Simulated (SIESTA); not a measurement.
The system is CuO (Tenorite).

```
Cu O
1.0
     2.34185   -1.71130    0.00000
     2.34185    1.71130    0.00000
    -0.85003    0.00000    5.05787
Cu O
2 2
Direct
  0.50000 0.00000 0.50000
  0.00000 0.50000 0.00000
  0.41840 0.58160 0.75000
  0.58160 0.41840 0.25000
```

Base run:

```yaml
Program: SIESTA 5.4.2
Functional: vdW-DF2
Potentials_or_basis: PseudoDojo 0.4 standard (PBE files)
Basis: DZP (energy shift 0.002 Ry)
Grid_cutoff: 800 Ry
Energy_shift: 0.002 Ry
k_mesh: 10 × 10 × 5
Occupations: fermi-dirac, width 0.05 eV
Spin: no spin polarisation
```

Its results: band gap on the k mesh none (metal or under the smearing width); pressure 19.6 GPa; largest force 0.071 eV/Å.

After a change of settings the same cell gave: band gap on the k mesh none (metal or under the smearing width); pressure 6.7 GPa; largest force 0.098 eV/Å. Which change was it?
A. functional from vdW-DF2 to SVWN5; potentials or basis from PseudoDojo 0.4 standard (PBE files) to PseudoDojo 0.4 standard (LDA files)
B. functional from vdW-DF2 to VV10
C. functional from vdW-DF2 to BP86
D. functional from vdW-DF2 to PBE; potentials or basis from PseudoDojo 0.4 standard (PBE files) to SG15 1.2 NC or PseudoDojo by element (PBE files)

C.

Caveats: semicore shells carry a single zeta, which can move pressures by several GPa and volumes by a few percent; the potentials were made for another functional, which shifts forces and pressure; the basis of atomic orbitals isn't converged, which shifts pressures, moduli and gaps; the run has no spin polarisation; semilocal functionals often make such compounds metallic where correlation or magnetic order opens a gap, which also shifts bond lengths; so large a pressure means that the cell lies far from this level's equilibrium, or that cutoff or potentials fall short (some runs).

Not every run made on this cell is shown here.

Time and hardware: 11 timed runs behind this (inputs of 4 atoms) needed 18 to 95 s of wall time each (median 57 s), on one thread of Arm Neoverse V1 or Arm Neoverse V2. Of these: PBE band structure (3 runs), 18 to 57 s each; BP86 band structure, 53 s; SVWN5 band structure, 63 s; VV10 band structure, 73 s; vdW-DF2 band structure, 95 s. Launch command of the longest: `siesta CuO.fdf > CuO.out 2>&1`. Each time covers all that its run computed. The hosts were shared, so the times are rough.
